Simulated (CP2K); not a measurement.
Runs of CP2K 2026.2 on CdSe. It takes space group F-43m (No. 216, cubic). Conventional cell: a = 6.141 Å, b = 6.141 Å, c = 6.141 Å, α = 90.00°, β = 90.00°, γ = 90.00°. Cd (site symmetry -43m) is surrounded by 4 Se at 2.66 Å. Around Se (site symmetry -43m) lie 4 Cd at 2.66 Å. Measurements of this composition are mostly on another form, of space group No. 186.

```tsv
task	level	cell	smearing	EPS_DEFAULT	k points reduced by the point group	NGRIDS	points a segment of the path (NPOINTS)	bands added on the path	gap on the mesh (eV)	pressure (GPa)	V0 of scaled cells (Å³/atom)	B0 (GPa)
band structure	vdW-DF-cx	as given	fermi-dirac 0.1 eV	1.0E-9	yes	4	6	4	0.44	0.2	-	-
relaxation of cell and atoms	revPBE+D3(BJ)	relaxed	fermi-dirac 0.05 eV	1.0E-10	-	4	-	-	0.70	0.0	-	-
equation of state	vdW-DF-cx	as given	fermi-dirac 0.0259 eV	1.0E-9	yes	5	-	-	-	-	29.04	(a)
equation of state	PBE+D4	as given	fermi-dirac 0.0259 eV	1.0E-9	yes	5	-	-	-	-	(b)	51
```

Alike in all rows: potentials or basis POTENTIAL_UZH Cd GTH-PBE-q12, Se GTH-PBE-q6; TZVP-MOLOPT-PBE-GTH basis; no spin polarisation; k mesh 8 × 8 × 8.

Estimate the missing entries.

(a) 50; (b) 28.84.

Caveats: the basis of atomic orbitals isn't converged, which shifts pressures, moduli and gaps; the potentials were made for another functional, which shifts forces and pressure (some runs); the printed path begins after the first move (some runs); the run breaks the cell's symmetry a little (some runs).

A k mesh can miss the band edges, and the runs leave out spin-orbit coupling on Cd, Se.

Wall-clock times with 2 atoms in the input: vdW-DF-cx band structure, 42 s on 2 threads; PBE+D4 equation of state, 3.2 min on 2 threads; vdW-DF-cx equation of state, 3.8 min on 2 threads; revPBE+D3(BJ) cell relaxation, 4.8 min on one thread. They ran on Arm Neoverse N1. Launch command of the longest: `OMP_NUM_THREADS=1 cp2k.psmp -i cdse_vcrelax.inp -o cdse_vcrelax.out`. This isn't a like-for-like benchmark. The hosts were shared with other jobs, which can slow a run.
